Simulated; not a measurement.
A plane-wave DFT run (scalar-relativistic PAW potentials unless the input names others): input and command.

```yaml
crystal:
  lattice:
    - [4.4799050155, 0.0, 0.0]
    - [-2.2399525077, 3.8797115499, 0.0]
    - [0.0, 0.0, 25.0668295464]
  atoms:
    - { symbol: Bi, position: [0.0, 0.0, 0.1295301929] }
    - { symbol: Bi, position: [0.0, 0.0, 0.8704698071] }
    - { symbol: Bi, position: [0.3333333333, 0.6666666667, 0.2917241134] }
    - { symbol: Bi, position: [0.6666666667, 0.3333333333, 0.7082758866] }
    - { symbol: Bi, position: [0.6666666667, 0.3333333333, 0.4666365124] }
    - { symbol: Bi, position: [0.3333333333, 0.6666666667, 0.5333634876] }
    - { symbol: Te, position: [0.3333333333, 0.6666666667, 0.0617987352] }
    - { symbol: Te, position: [0.6666666667, 0.3333333333, 0.9382012648] }
    - { symbol: Te, position: [0.6666666667, 0.3333333333, 0.2111372008] }
    - { symbol: Te, position: [0.3333333333, 0.6666666667, 0.7888627992] }
    - { symbol: Te, position: [0.0, 0.0, 0.3604745074] }
    - { symbol: Te, position: [0.0, 0.0, 0.6395254926] }
basis:
  ecutwfc: 420
kpoints:
  mp_grid: { grid: [12, 12, 2] }
hamiltonian:
  xc: pbe
scf:
  occupations: { method: gaussian, width: 2.0 }
  max_iter: 100
output:
  forces: true
  eigenvalues: true
  stress: true
```

```bash
dft run input.yaml --threads 2 --pin off --max-ram 5120MiB --backend cpu --events-out ev --progress --plain --runs-dir out
```

Abridged log:
```
band count auto-derived: 154 (N_el = 186.0; filled up to band 93; 112 by the electrons, moments and atoms)
Pseudopotentials: kind: paw
Pseudopotential: Bi, paw, valence charge 15, recommended cutoff 420 eV (normal)
Pseudopotential: Te, paw, valence charge 16, recommended cutoff 420 eV (normal)
Functional definition: PBE
Crystal: 12 atoms, lattice volume = 435.680 Å³
Basis set: ecut = 420 eV, 8561 PW (Γ), exchange–correlation on 60×60×360 points (8 copies of the dense FFT grid, shifted against one another)
Bands: 154, of which v1, the nominal top of the filled ones, is band 93 counted from 1 (92 counted from 0)
Symmetry: 12 space group operations
Space group: P-3m1 (ITA 164), of the structure as read, at distance tolerance 7.6e-5 Å
k-points: 38 of 288
Initial density: superposition of atomic densities (neutral atoms: chi_scale 0, normalization atom), corrected by the library's trained network
Initial wavefunctions: pseudopotential atomic-orbital guess
Functional: x = pbe(κ = 0.804, μ = 0.21951497), c = pbe(β = 0.06672455)
SCF iter   1: F=—  HF=-116266.879071 eV  |F-HF|=—  |Δ(HF+E_count)|=         —  Δρ=7.22e-3  dr2=1.40e0  ethr=1.77e-3  ⟨swp⟩=13.3  Hψ=37503  notcnv=0
SCF iter   2: F=—  HF=-116266.717114 eV  |F-HF|=—  |Δ(HF+E_count)|=   1.62e-1  Δρ=1.34e-3  dr2=1.17e-2  ethr=7.54e-4  ⟨swp⟩=1.0  Hψ=6764  notcnv=0
SCF iter   3: F=—  HF=-116266.718459 eV  |F-HF|=—  |Δ(HF+E_count)|=   1.34e-3  Δρ=1.13e-3  dr2=8.92e-3  ethr=6.28e-6  ⟨swp⟩=2.0  Hψ=9567  notcnv=0
SCF iter   4: F=—  HF=-116266.715974 eV  |F-HF|=—  |Δ(HF+E_count)|=   2.48e-3  Δρ=1.84e-4  dr2=1.76e-4  ethr=4.80e-6  ⟨swp⟩=2.0  Hψ=8853  notcnv=0
SCF iter   5: F=—  HF=-116266.715971 eV  |F-HF|=—  |Δ(HF+E_count)|=   2.76e-6  Δρ=3.59e-5  dr2=5.65e-6  ethr=9.48e-8  ⟨swp⟩=2.1  Hψ=9411  notcnv=0
SCF iter   6: F=—  HF=-116266.716279 eV  |F-HF|=—  |Δ(HF+E_count)|=   3.07e-4  Δρ=7.45e-6  dr2=2.68e-7  ethr=3.04e-9  ⟨swp⟩=2.0  Hψ=9671  notcnv=0
SCF iter   7: F=-116266.716279 eV  HF=-116266.716279 eV  |F-HF|=1.29e-8  |Δ(HF+E_count)|=   9.37e-8  Δρ=2.14e-6  dr2=2.89e-8  ethr=5.38e-11  ⟨swp⟩=14.3  Hψ=32397  notcnv=0
SCF 1 converged in 7 iterations: F = -116266.716279 eV  dr2 = 2.89e-8
SCF converged after 7 iterations
Free energy (F): -116266.716279 eV
Harris-Foulkes:  -116266.716279 eV  (|F-HF|=1.29e-8)
Internal energy: -116252.866619 eV  (E = F + TS)
E sigma→0 (E₀):  -116259.791449 eV
Entropy (-TS):   -13.849660 eV (-1154.138 meV/atom)
Fermi energy:    8.665728 eV
--- Forces (eV/Å), atoms counted from 1 ---
  atom   1  Bi     0.00000000     0.00000000     0.20969218
  atom   2  Bi     0.00000000     0.00000000    -0.20969218
  atom   3  Bi     0.00000000     0.00000000    -0.28025930
  atom   4  Bi     0.00000000     0.00000000     0.28025930
  atom   5  Bi     0.00000000     0.00000000    -0.72798273
  atom   6  Bi     0.00000000     0.00000000     0.72798273
  atom   7  Te     0.00000000     0.00000000    -0.50376567
  atom   8  Te     0.00000000     0.00000000     0.50376567
  atom   9  Te     0.00000000     0.00000000    -0.01313988
  atom  10  Te     0.00000000     0.00000000     0.01313988
  atom  11  Te     0.00000000     0.00000000     0.61263127
  atom  12  Te     0.00000000     0.00000000    -0.61263127
--- Stress (GPa, compression-positive) ---
        2.806834       0.000000       0.000000
        0.000000       2.806834       0.000000
        0.000000       0.000000       2.261259
  P = ⅓ Tr σ = 2.6250 GPa (26.250 kbar)
```

**Question.** What is wrong with this input?

**Answer.** The fault is a smearing of electronvolts (scf.occupations: {"method": "gaussian", "width": 0.01} → {"method": "gaussian", "width": 2.0}, the first being the value of the sound run). Setting it back cures it. The run converged all the same, with an energy at zero smearing 139 meV/atom above the reference's, pressure 2.62 GPa, largest force 0.728 eV/Å, no gap on the mesh, so convergence alone doesn't show that an input is right. A reference run on usual settings, whose relaxation ended at this geometry, converged, and the end of its own relaxation has pressure 0.00 GPa, largest force 0.001 eV/Å, no gap on the mesh.

The run took 96 s on 2 threads of Arm Neoverse V2, on a shared host, peak memory 2.1 GiB.